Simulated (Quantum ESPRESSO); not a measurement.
Runs of Quantum ESPRESSO 7.5 on LiBr. The structure is cubic, space group Fm-3m (No. 225). The conventional cell has a = 5.501 Å, b = 5.501 Å, c = 5.501 Å, α = 90.00°, β = 90.00°, γ = 90.00°. Br (site symmetry m-3m) has 6 Li at 2.75 Å as nearest neighbours. Li (site symmetry m-3m) is surrounded by 6 Br at 2.75 Å. 

```tsv
level	potentials or basis	form of the LDA correlation	pressure (GPa)
AM05	PseudoDojo 0.4.1 SR PBE standard	-	(a)
LDA	PseudoDojo 0.4.1 SR LDA standard	PW92	(b)
WC	PseudoDojo 0.4.1 SR PBE standard	-	-1.1
BLYP	PseudoDojo 0.4.1 SR PBE standard	-	1.8
PBEsol	PseudoDojo 0.4.1 SR PBEsol standard	-	-1.3
```

Alike in all rows: task dielectric tensor; no spin polarisation; cell as given; k mesh 6 × 6 × 6, shifted; cutoff (eV) 1007; smearing fermi-dirac 0.05 eV.

Question: Estimate the missing entries.

Answer: (a) -0.3; (b) -2.8.

Caveats: the potentials were made for another functional, which shifts forces and pressure (some runs).

Runs at the PBE level aren't shown here.

Cost: 5 timed runs behind this (inputs of 2 atoms) needed 1.8 to 2.1 min of wall time each (median 2 min), on one thread of Arm Neoverse V2. The hosts were shared with other jobs, which can slow a run.
